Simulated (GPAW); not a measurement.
Runs of GPAW 26.7.0 on NiPt. Symmetry: P4/mmm, No. 123, tetragonal system. Conventional cell: a = 2.710 Å, b = 2.710 Å, c = 3.578 Å, α = 90.00°, β = 90.00°, γ = 90.00°. Around Pt (site symmetry 4/mmm) lie 8 Ni at 2.62 Å and 4 Pt at 2.71 Å. Ni (site symmetry 4/mmm) has 8 Pt at 2.62 Å and 4 Ni at 2.71 Å as nearest neighbours. The cell comes from a database or a generator and needn't be the stable form of this composition.

```csv
task,level,potentials or basis,k mesh,cutoff (eV),maxiter,band path,band points,convergence,gap on the mesh (eV),pressure (GPa),moment (μB),V0 of scaled cells (Å³/atom),B0 (GPa)
band structure,LDA,"the program's PAW data sets (release 1.2.1) made for this functional, pw",7 × 7 × 5,600,150,"GXMGZRAZ,XR,MA",60,-,-,-11.8,(b),-,-
equation of state,LDA,"the program's PAW data sets (release 1.2.1) made for this functional, pw",7 × 7 × 5,600,150,-,-,-,-,-,-,(a),253
single point,LDA,"the program's PAW data sets (release 1.2.1) made for this functional, pw",8 × 8 × 6,500,120,-,-,default,none,-11.7,1.03,-,-
equation of state,PBEsol,"PAW data sets generated in the run's folder for this functional, pw",7 × 7 × 5,600,150,-,-,-,-,-,-,12.91,243
single point,PBEsol,"PAW data sets generated in the run's folder for this functional, pw",10 × 10 × 8,600,150,-,-,-,none,-4.2,(c),-,-
band structure,PBEsol,"PAW data sets generated in the run's folder for this functional, pw",7 × 7 × 5,600,150,"GXMGZRAZ,XR,MA",60,-,-,-4.2,1.03,-,-
```

Alike in all rows: spin collinear, ferromagnetic start; cell as given; smearing fermi-dirac 0.05 eV.

**Question.** Fill in the values left out.

**Answer.** (a) 12.46; (b) 0.80; (c) 1.10.

Caveats: the stock nickel data set gives pressures a few GPa off other programs; the cell was scaled at fixed shape and fractional positions, which overstates the stiffness of a crystal with free parameters, most of all of layers and chains (some runs); the cutoff is short for stress and forces, so pressures can be off by a GPa or more (some runs).

A k mesh can miss the band edges, and the runs leave out spin-orbit coupling on Pt.

A gap of «none» marks a metal or a gap under the smearing width.

Not every run made on this cell is shown here.

Wall time of the runs with 2 atoms in the input: LDA single point, 50 s; LDA band structure, 73 s; PBEsol band structure, 80 s; PBEsol single point, 2.2 min; PBEsol equation of state, 3.4 min; LDA equation of state, 5.4 min. They ran on one thread of Arm Neoverse V1 or Intel Xeon Platinum 8488C (Sapphire Rapids). This isn't a like-for-like benchmark. The hosts were shared, so the times are rough.
